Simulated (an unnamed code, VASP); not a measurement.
## Cross-check of ZnSi53N72 (Zn_Si) between VASP and the unnamed code

One calculation is typed for both programs; each brings its own data sets. How far apart do they land? Of the first pair: The structure shown is the start of the unnamed-code relaxation below; VASP solves that cell, so the two are compared at the walk's first step.

Calculated with the unnamed code; plane waves, with VASP 6.6.1 beside it; PBEsol.

## Step 1: The structure

The cell holds 126 atoms: 53 Si, 72 N and 1 Zn. Its edges and angles: a = 13.206 Å, b = 13.206 Å, c = 8.731 Å, α = 90.0°, β = 90.0°, γ = 120.0°. It derives from Si3N4 (Si3N4 (P6_3/m)). Nearest the centre at fractional (0.353, 0.473, 0.583): Zn126 at 0.05 Å, N79 at 1.68 Å, N88 at 1.73 Å, N84 at 1.73 Å, N112 at 1.75 Å, Si2 at 2.87 Å, Si37 at 2.93 Å, Si31 at 2.98 Å.

## Step 2: unnamed code: relaxation, PBEsol

The unnamed code runs on its PAW soft_1 files.

The two programs are compared at the cell with which this relaxation starts, whose forces are those of its first step.

input.yaml reads:

```yaml
crystal:
  lattice:
    - [11.43668588, 6.60297367, 0.0]
    - [-11.43668588, 6.60297367, 0.0]
    - [0.0, 0.0, 2.91025578]
  atoms:
    - { symbol: Si, position: [0.01950046, 0.80655545, 0.75] }
    - { symbol: Si, position: [0.3528338, 0.47322211, 0.75] }
    - { symbol: Si, position: [0.68616713, 0.13988878, 0.75] }
    - { symbol: Si, position: [0.21294502, 0.01950046, 0.25] }
    - { symbol: Si, position: [0.54627835, 0.68616713, 0.25] }
    - { symbol: Si, position: [0.87961168, 0.3528338, 0.25] }
    - { symbol: Si, position: [0.13988878, 0.45372165, 0.25] }
    - { symbol: Si, position: [0.47322211, 0.12038832, 0.25] }
    - { symbol: Si, position: [0.80655545, 0.78705498, 0.25] }
    - { symbol: Si, position: [0.19344455, 0.21294502, 0.75] }
    - { symbol: Si, position: [0.52677789, 0.87961168, 0.75] }
    - { symbol: Si, position: [0.86011122, 0.54627835, 0.75] }
    - { symbol: Si, position: [0.12038832, 0.6471662, 0.75] }
    - { symbol: Si, position: [0.45372165, 0.31383287, 0.75] }
    - { symbol: Si, position: [0.78705498, 0.98049954, 0.75] }
    - { symbol: Si, position: [0.31383287, 0.86011122, 0.25] }
    - { symbol: Si, position: [0.6471662, 0.52677789, 0.25] }
    - { symbol: Si, position: [0.98049954, 0.19344455, 0.25] }
    - { symbol: "N", position: [0.0, 0.66666667, 0.75] }
    - { symbol: "N", position: [0.33333333, 0.33333333, 0.75] }
    - { symbol: "N", position: [0.66666667, 0.0, 0.75] }
    - { symbol: "N", position: [0.0, 0.33333333, 0.25] }
    - { symbol: "N", position: [0.33333333, 0.0, 0.25] }
    - { symbol: "N", position: [0.66666667, 0.66666667, 0.25] }
    - { symbol: "N", position: [0.21345843, 0.45653274, 0.75] }
    - { symbol: "N", position: [0.54679176, 0.12319941, 0.75] }
    - { symbol: "N", position: [0.8801251, 0.78986608, 0.75] }
    - { symbol: "N", position: [0.09025902, 0.8801251, 0.25] }
    - { symbol: "N", position: [0.42359235, 0.54679176, 0.25] }
    - { symbol: "N", position: [0.75692569, 0.21345843, 0.25] }
    - { symbol: "N", position: [0.12319941, 0.57640765, 0.25] }
    - { symbol: "N", position: [0.45653274, 0.24307431, 0.25] }
    - { symbol: "N", position: [0.78986608, 0.90974098, 0.25] }
    - { symbol: "N", position: [0.21013392, 0.09025902, 0.75] }
    - { symbol: "N", position: [0.54346726, 0.75692569, 0.75] }
    - { symbol: "N", position: [0.87680059, 0.42359235, 0.75] }
    - { symbol: "N", position: [0.1198749, 0.21013392, 0.25] }
    - { symbol: "N", position: [0.45320824, 0.87680059, 0.25] }
    - { symbol: "N", position: [0.78654157, 0.54346726, 0.25] }
    - { symbol: "N", position: [0.24307431, 0.78654157, 0.75] }
    - { symbol: "N", position: [0.57640765, 0.45320824, 0.75] }
    - { symbol: "N", position: [0.90974098, 0.1198749, 0.75] }
  supercell: [1, 1, 3]
  defects: [{ substitution: { at: 43, symbol: Zn } }]
basis:
  ecutwfc: 420
  xc_grid: 2
hamiltonian:
  xc: pbesol
  pseudopotentials: { kind: paw, paw: { folder: soft_1 }, xc_functional: pbe }
kpoints:
  mp_grid: { grid: [1, 1, 1], shift: [0.25, 0.25, 0.25] }
scf:
  occupations: { method: fermi_dirac, width: 0.01 }
  max_iter: 100
output:
  forces: true
  charged_corrections: { epsilon: [4.29, 4.29, 4.37], static_epsilon: [8.29, 8.29, 8.25] }
relax:
  f_tol: 0.02
  max_steps: 80
  random_displacement: { amplitude: 0.05, seed: 6181 }
checkpoint:
  write: "../q0.relax_smeared.run"
  compress: false
  write_wavefunctions: true
  write_every: 100000
```

Command:

```console
$ dft run input.yaml --threads 4 --pin off --max-ram 15073MiB --backend cpu --events-out ev --progress --plain --runs-dir out
```

Numbers of over 12 decimals in the logs are rounded to 6 here.

Output:

```text
Engine: dft, aarch64-unknown-linux-gnu
Pseudopotentials: kind: paw
Pseudopotential: Si, paw, valence charge 4, recommended cutoff 420 eV (normal), soft_1/Si.paw
Pseudopotential: N, paw, valence charge 5, recommended cutoff 420 eV (normal), soft_1/N.paw
Pseudopotential: Zn, paw, valence charge 12, recommended cutoff 420 eV (normal), soft_1/Zn.paw
Functional definition: PBEsol
  exchange = pbesol_x
  correlation = pbesol_c
Crystal: 126 atoms, lattice volume = 1318.628 Å³
Basis set: ecut = 420 eV, 25805 PW (Γ), exchange–correlation on 180×180×120 points (8 copies of the dense FFT grid, shifted against one another)
Bands: 418, of which v1, the nominal top of the filled ones, is band 292 counted from 1 (291 counted from 0)
Symmetry: 1 space group operations
k-points: 1
Non-local potential: Si, projectors of the file, l = 0: 2, l = 1: 2, l = 2: 1
Non-local potential: N, projectors of the file, l = 0: 2, l = 1: 2, l = 2: 1
Non-local potential: Zn, projectors of the file, l = 0: 2, l = 1: 2, l = 2: 3, l = 3: 1
PAW form: soft (Blöchl's): semilocal exchange-correlation on the pseudo side does not see the compensation charge
PAW frozen core: Si, regenerated for the run's functional, and the local potential with it (the file was generated under x = pbe(κ = 0.804, μ = 0.219515), c = pbe(β = 0.066725))
PAW frozen core: N, regenerated for the run's functional, and the local potential with it (the file was generated under x = pbe(κ = 0.804, μ = 0.219515), c = pbe(β = 0.066725))
PAW frozen core: Zn, regenerated for the run's functional, and the local potential with it (the file was generated under x = pbe(κ = 0.804, μ = 0.219515), c = pbe(β = 0.066725))
PAW one-centre angular grid: Si, 110 points (default); XC on 64 Gauss nodes
PAW one-centre angular grid: N, 110 points (default); XC on 64 Gauss nodes
PAW one-centre angular grid: Zn, 590 points (default); XC on 64 Gauss nodes
Initial density: superposition of atomic densities (chi_scale 0.1, normalization cell, long waves kept (reshape's long-wave potential 0.31 eV rms))
Initial wavefunctions: pseudopotential atomic-orbital guess
Functional: x = pbesol(κ = 0.804, μ = 0.123457), c = pbesol(β = 0.046)
SCF iter   1: F=—  HF=-63707.319616 eV  |F-HF|=—  |Δ(HF+E_count)|=         —  Δρ=1.48e-1  dr2=3.16e2  ethr=3.10e-3  ⟨swp⟩=7.0  Hψ=2082  notcnv=0  defer=8
preconditioner: auto → LDOS  [insulator: Δε(μ)=0.088 eV  Ē_g=15.271 eV  σ=0.010 eV  W_gap=0.98  n_scr=282 (ndim 8)  ℏωp=24.7 eV  f_vac=0.010  D(μ)=4.74/eV (n_scr^D=8)  ε∞_Penn≈3.6  β→1.0]
SCF iter   2: F=—  HF=-63740.926669 eV  |F-HF|=—  |Δ(HF+E_count)|=    3.36e1  Δρ=2.73e-1  dr2=1.10e3  ethr=3.10e-3  ⟨swp⟩=6.0  Hψ=1216  notcnv=0  defer=115  recentre
SCF iter   3: F=—  HF=-63613.782069 eV  |F-HF|=—  |Δ(HF+E_count)|=    1.27e2  Δρ=3.32e-2  dr2=1.47e1  ethr=3.10e-3  ⟨swp⟩=4.0  Hψ=1043  notcnv=0  defer=109
SCF iter   4: F=—  HF=-63610.967097 eV  |F-HF|=—  |Δ(HF+E_count)|=    2.81e0  Δρ=1.08e-2  dr2=1.11e0  ethr=2.53e-3  ⟨swp⟩=3.0  Hψ=710  notcnv=0  defer=119
SCF iter   5: F=—  HF=-63611.003612 eV  |F-HF|=—  |Δ(HF+E_count)|=   3.65e-2  Δρ=1.28e-2  dr2=2.00e0  ethr=1.91e-4  ⟨swp⟩=3.0  Hψ=715  notcnv=0  defer=119
SCF iter   6: F=—  HF=-63610.835311 eV  |F-HF|=—  |Δ(HF+E_count)|=   1.68e-1  Δρ=3.09e-3  dr2=1.03e-1  ethr=1.91e-4  ⟨swp⟩=4.0  Hψ=314  notcnv=0  defer=119
SCF iter   7: F=—  HF=-63610.829725 eV  |F-HF|=—  |Δ(HF+E_count)|=   5.59e-3  Δρ=3.19e-3  dr2=1.15e-1  ethr=1.77e-5  ⟨swp⟩=5.0  Hψ=542  notcnv=0  defer=119
SCF iter   8: F=—  HF=-63610.824899 eV  |F-HF|=—  |Δ(HF+E_count)|=   4.83e-3  Δρ=1.36e-3  dr2=2.61e-2  ethr=1.77e-5  ⟨swp⟩=2.0  Hψ=300  notcnv=0  defer=119
SCF iter   9: F=—  HF=-63610.823378 eV  |F-HF|=—  |Δ(HF+E_count)|=   1.52e-3  Δρ=1.10e-3  dr2=1.81e-2  ethr=4.47e-6  ⟨swp⟩=2.0  Hψ=302  notcnv=0  defer=119
SCF iter  10: F=—  HF=-63610.822327 eV  |F-HF|=—  |Δ(HF+E_count)|=   1.05e-3  Δρ=8.28e-4  dr2=1.27e-2  ethr=3.11e-6  ⟨swp⟩=2.0  Hψ=300  notcnv=0  defer=119
SCF iter  11: F=—  HF=-63610.822026 eV  |F-HF|=—  |Δ(HF+E_count)|=   3.01e-4  Δρ=5.98e-4  dr2=6.79e-3  ethr=2.18e-6  ⟨swp⟩=1.0  Hψ=299  notcnv=0  defer=119
SCF iter  12: F=—  HF=-63610.821174 eV  |F-HF|=—  |Δ(HF+E_count)|=   8.52e-4  Δρ=4.93e-4  dr2=4.02e-3  ethr=1.16e-6  ⟨swp⟩=2.0  Hψ=419  notcnv=0  defer=119
SCF iter  13: F=—  HF=-63610.820948 eV  |F-HF|=—  |Δ(HF+E_count)|=   2.26e-4  Δρ=3.57e-4  dr2=2.33e-3  ethr=6.88e-7  ⟨swp⟩=2.0  Hψ=302  notcnv=0  defer=119
SCF iter  14: F=—  HF=-63610.820870 eV  |F-HF|=—  |Δ(HF+E_count)|=   7.80e-5  Δρ=1.94e-4  dr2=5.45e-4  ethr=4.00e-7  ⟨swp⟩=1.0  Hψ=299  notcnv=0  defer=119
SCF iter  15: F=—  HF=-63610.820837 eV  |F-HF|=—  |Δ(HF+E_count)|=   3.29e-5  Δρ=1.44e-4  dr2=3.67e-4  ethr=9.33e-8  ⟨swp⟩=2.0  Hψ=321  notcnv=0  defer=119
[...]
- { symbol: N, position: [0.333609, 0.333818, 0.251457] }
    - { symbol: N, position: [0.667720, 0.00169863, 0.250680] }
    - { symbol: N, position: [-0.000289461, 0.333621, 0.084048] }
    - { symbol: N, position: [0.332984, -9.947998091619503e-6, 0.083906] }
    - { symbol: N, position: [0.666354, 0.666841, 0.084082] }
    - { symbol: N, position: [0.211669, 0.455287, 0.250602] }
    - { symbol: N, position: [0.546079, 0.121709, 0.250096] }
    - { symbol: N, position: [0.880788, 0.790943, 0.250154] }
    - { symbol: N, position: [0.090601, 0.880105, 0.083975] }
    - { symbol: N, position: [0.422566, 0.547247, 0.083757] }
    - { symbol: N, position: [0.756640, 0.214335, 0.084080] }
    - { symbol: N, position: [0.122359, 0.576274, 0.083848] }
    - { symbol: N, position: [0.456643, 0.243278, 0.084254] }
    - { symbol: N, position: [0.790838, 0.910544, 0.084054] }
    - { symbol: N, position: [0.210198, 0.089920, 0.251148] }
    - { symbol: N, position: [0.549412, 0.762494, 0.248305] }
    - { symbol: N, position: [0.875376, 0.423658, 0.250409] }
    - { symbol: N, position: [0.120183, 0.210030, 0.084058] }
    - { symbol: N, position: [0.453650, 0.877994, 0.083791] }
    - { symbol: N, position: [0.786408, 0.544563, 0.084086] }
    - { symbol: N, position: [0.243223, 0.786359, 0.250131] }
    - { symbol: N, position: [0.577264, 0.453317, 0.250702] }
    - { symbol: N, position: [0.909682, 0.119853, 0.250191] }
    - { symbol: Si, position: [0.020187, 0.806068, 0.583966] }
    - { symbol: Zn, position: [0.354940, 0.474945, 0.583768] }
    - { symbol: Si, position: [0.685204, 0.139361, 0.584110] }
    - { symbol: Si, position: [0.211832, 0.017182, 0.416983] }
    - { symbol: Si, position: [0.548705, 0.688519, 0.414337] }
    - { symbol: Si, position: [0.877461, 0.352440, 0.416760] }
    - { symbol: Si, position: [0.136822, 0.453176, 0.416692] }
    - { symbol: Si, position: [0.472937, 0.118784, 0.416898] }
    - { symbol: Si, position: [0.808552, 0.788835, 0.417432] }
    - { symbol: Si, position: [0.191426, 0.207968, 0.583970] }
    - { symbol: Si, position: [0.527072, 0.879089, 0.583792] }
    - { symbol: Si, position: [0.859689, 0.546457, 0.584063] }
    - { symbol: Si, position: [0.119886, 0.646304, 0.583888] }
    - { symbol: Si, position: [0.455589, 0.311966, 0.584326] }
    - { symbol: Si, position: [0.787255, 0.981095, 0.584003] }
    - { symbol: Si, position: [0.313993, 0.859082, 0.417142] }
    - { symbol: Si, position: [0.646612, 0.527755, 0.417826] }
    - { symbol: Si, position: [0.979969, 0.193453, 0.416721] }
    - { symbol: N, position: [-0.000359077, 0.666136, 0.583965] }
[...]
- { symbol: Si, position: [0.019255, 0.806166, 0.918132] }
    - { symbol: Si, position: [0.353005, 0.475615, 0.917052] }
    - { symbol: Si, position: [0.686030, 0.140439, 0.917788] }
    - { symbol: Si, position: [0.211745, 0.017140, 0.750975] }
    - { symbol: Si, position: [0.548639, 0.688421, 0.752945] }
    - { symbol: Si, position: [0.877463, 0.352380, 0.751400] }
    - { symbol: Si, position: [0.136714, 0.452987, 0.750837] }
[...]
- { symbol: Si, position: [0.528049, 0.881195, 0.917726] }
    - { symbol: Si, position: [0.859342, 0.546521, 0.917540] }
    - { symbol: Si, position: [0.119980, 0.647547, 0.917975] }
    - { symbol: Si, position: [0.454858, 0.314219, 0.917151] }
    - { symbol: Si, position: [0.787006, 0.980646, 0.917631] }
    - { symbol: Si, position: [0.314009, 0.859093, 0.750559] }
    - { symbol: Si, position: [0.646565, 0.527807, 0.750335] }
    - { symbol: Si, position: [0.979968, 0.193468, 0.751330] }
[...]
- { symbol: N, position: [0.549405, 0.762387, 0.919003] }
    - { symbol: N, position: [0.875338, 0.423646, 0.917711] }
    - { symbol: N, position: [0.118739, 0.208679, 0.750705] }
    - { symbol: N, position: [0.453679, 0.876820, 0.750720] }
    - { symbol: N, position: [0.786344, 0.543965, 0.750689] }
    - { symbol: N, position: [0.243182, 0.786358, 0.917563] }
    - { symbol: N, position: [0.577169, 0.453384, 0.917598] }
    - { symbol: N, position: [0.909760, 0.119803, 0.917906] }
```

The job ended after 4.4 min (4 threads of Arm Neoverse V1, shared host; peak memory 3.1 GiB).

## Step 3: VASP: single point, PBEsol, start cell, pair 1

The same cell, functional, mesh and smearing now go to VASP, with its own data sets.

Lines of VASP's logs that name or quote its potential files are left out.

INCAR reads:

```
SYSTEM = ZnSi53N72
PREC = Accurate
ENCUT = 520
EDIFF = 1E-06
NELM = 120
ISMEAR = -1
SIGMA = 0.01
LREAL = Auto
ALGO = Normal
GGA = PS
NBANDS = 384
LORBIT = 11
LWAVE = .FALSE.
LCHARG = .FALSE.
ISIF = 2
ISYM = 0
LASPH = .TRUE.
GGA_COMPAT = .FALSE.
NCORE = 4
```

POSCAR reads:

```
ZnSi53N72
1.0
   11.4366858822      6.6029736727      0.0000000000
  -11.4366858822      6.6029736727      0.0000000000
    0.0000000000      0.0000000000      8.7307673276
Si N Zn
53 72 1
Direct
    0.0179841135      0.8047550446      0.2551348486
    0.3544789945      0.4758833955      0.2545185224
[... 7 atom lines left out ...]
    0.1932987134      0.2129762671      0.2557215095
[... 3 atom lines left out ...]
    0.4561791409      0.3160548937      0.2544919497
[... 7 atom lines left out ...]
    0.5458691479      0.6834313767      0.4208918715
[... 1 atom line left out ...]
    0.1391785976      0.4503872848      0.4132572619
[... 2 atom lines left out ...]
    0.1949589277      0.2109895332      0.5798655273
    0.5233921947      0.8757428705      0.5818183911
[... 1 atom line left out ...]
    0.1226391881      0.6507135850      0.5866018195
    0.4562738507      0.3175584032      0.5861428679
[... 2 atom lines left out ...]
    0.6442873551      0.5233285377      0.4136116408
    0.9785013096      0.1894180828      0.4188976596
[... 1 atom line left out ...]
    0.3538759485      0.4703413314      0.9187777774
[... 2 atom lines left out ...]
    0.5457409032      0.6847863414      0.7554287902
[... 1 atom line left out ...]
    0.1404386492      0.4511785817      0.7537561996
[... 2 atom lines left out ...]
    0.1950162402      0.2102557074      0.9176298828
[... 3 atom lines left out ...]
    0.4562784908      0.3142788751      0.9121951944
[... 2 atom lines left out ...]
    0.6473932168      0.5231439356      0.7507609302
    0.9816050568      0.1974737016      0.7517465251
[... 1 atom line left out ...]
    0.3342697471      0.3361539468      0.2543164783
[... 4 atom lines left out ...]
    0.2117982802      0.4528068231      0.2470197543
[... 3 atom lines left out ...]
    0.4277626792      0.5494384002      0.0818389694
[... 5 atom lines left out ...]
    0.5419666021      0.7575606147      0.2549541084
[... 5 atom lines left out ...]
    0.5741534193      0.4500272507      0.2537981963
[... 2 atom lines left out ...]
    0.3344392241      0.3375221102      0.5840073167
[... 1 atom line left out ...]
    0.9967646444      0.3329234792      0.4132758170
[... 1 atom line left out ...]
    0.6651911638      0.6676034885      0.4119078960
    0.2150325073      0.4585929258      0.5783496239
[... 3 atom lines left out ...]
    0.4266265506      0.5489637394      0.4206689816
[... 1 atom line left out ...]
    0.1230200365      0.5745274971      0.4217072637
    0.4537820818      0.2388655383      0.4154642844
[... 1 atom line left out ...]
    0.2077217305      0.0866523041      0.5802305582
    0.5416485588      0.7583340589      0.5794821704
[... 1 atom line left out ...]
    0.1184924523      0.2058576218      0.4170009191
[... 3 atom lines left out ...]
    0.5727737026      0.4504748116      0.5861997930
[... 2 atom lines left out ...]
    0.3375728456      0.3361098344      0.9176510723
[... 1 atom line left out ...]
    0.9967365142      0.3320186964      0.7462195195
[... 1 atom line left out ...]
    0.6670709882      0.6648826794      0.7548468253
    0.2169281880      0.4600417988      0.9144448249
[... 3 atom lines left out ...]
    0.4254085071      0.5509644605      0.7483406389
[... 1 atom line left out ...]
    0.1255095708      0.5777244916      0.7548558738
    0.4562642505      0.2395046905      0.7476183656
[... 2 atom lines left out ...]
    0.5456706171      0.7586929056      0.9118237494
[... 1 atom line left out ...]
    0.1233985112      0.2136997585      0.7479884362
[... 3 atom lines left out ...]
    0.5720866285      0.4515517101      0.9170876625
[... 1 atom line left out ...]
    0.3490525223      0.4707035858      0.5860463128
```

KPOINTS reads:

```
Points of the shifted mesh
1
Reciprocal
 0.2500000000  0.2500000000  0.2500000000 1
```

The projector-augmented-wave data sets are Si, N and Zn (PBE family, release 64).

Command:

```console
$ mpirun -np 16 vasp_std
```

Output:

```text
[banner, memory and clock lines left out]
running   16 mpi-ranks, on    1 nodes
[...]
|                                                                             |
|               ----> ADVICE to this user running VASP <----                  |
|                                                                             |
|     You enforced a specific xc type in the INCAR file but a different       |
|     [... a line on the potential file left out ...]
|     I HOPE YOU KNOW WHAT YOU ARE DOING!                                     |
|                                                                             |

 LDA part: xc-table for (Slater+PW92), standard interpolation
 POSCAR, INCAR and KPOINTS ok, starting setup
[...]
entering main loop
       N       E                     dE             d eps       ncg     rms          rms(c)
DAV:   1     0.308646792727E+04    0.30865E+04   -0.28522E+05   776   0.143E+03
DAV:   2    -0.849353668620E+03   -0.39358E+04   -0.37529E+04   928   0.318E+02
DAV:   3    -0.119849028999E+04   -0.34914E+03   -0.34436E+03   920   0.102E+02
DAV:   4    -0.120989084321E+04   -0.11401E+02   -0.11332E+02   944   0.209E+01
[...]
DAV:  24    -0.106626691631E+04   -0.72801E-05   -0.38409E-05  1040   0.159E-02    0.254E-02
DAV:  25    -0.106626691847E+04   -0.21584E-05   -0.12498E-05   816   0.901E-03    0.127E-02
DAV:  26    -0.106626691867E+04   -0.19254E-06   -0.46995E-06   664   0.328E-03
   1 F= -.10662669E+04 E0= -.10662555E+04  d E =-.229044E-01
```

Parts of OUTCAR (step 3):

```text
  FREE ENERGIE OF THE ION-ELECTRON SYSTEM (eV)
  ---------------------------------------------------
  free  energy   TOTEN  =     -1066.2669186656 eV

  energy  without entropy=    -1066.2440142446  energy(sigma->0) =    -1066.25546646
```

The run ends at a pressure of 2.55 GPa, with forces up to 7.8 eV/Å.

## Step 4: Differences

Known differences besides the potentials themselves: the cutoff is 420 eV in the unnamed code and 520 eV in VASP (PREC = Accurate, projectors in real space); the unnamed code makes its cores anew for this functional, VASP keeps those of its PBE data sets. Total energies have different zeros and are not compared.

Forces on 7 of the 126 atoms, those with the largest forces and the largest differences (eV/Å; atoms numbered as in POSCAR):

| atom | unnamed code x, y, z | VASP x, y, z |
| --- | --- | --- |
| Si20 | 1.208, -1.924, 2.066 | 1.217, -1.938, 2.084 |
| Si37 | -1.251, 2.411, -1.306 | -1.274, 2.420, -1.318 |
| N79 | 5.945, -4.802, -0.105 | 6.091, -4.888, -0.105 |
| N84 | -5.187, -4.227, 0.858 | -5.291, -4.312, 0.859 |
| N88 | 0.140, 0.989, -4.062 | 0.141, 1.034, -4.138 |
| N89 | -0.111, 1.641, -2.858 | -0.113, 1.660, -2.877 |
| N112 | 0.373, 0.806, 4.694 | 0.372, 0.845, 4.783 |

The forces differ by 16 meV/Å r.m.s., which is 1.3 % of the r.m.s. force of 1.231 eV/Å (both taken over all components).

[end of part 1 of 3]

[Lines on the potential files, build, host, timing and source positions are cut from VASP's logs without a mark.]

[Logs are printed without paths, hosts, clocks, repeated set-up lines and the standing remarks that a program may print on its own settings, such as how far it seeks lower states.]

[Hosts, paths, dates, database ids (printed as entryN), source tags and the programs' standing remarks are cut or masked in the printed files.]

[VASP runs that did not converge can be left out without a line of their own.]
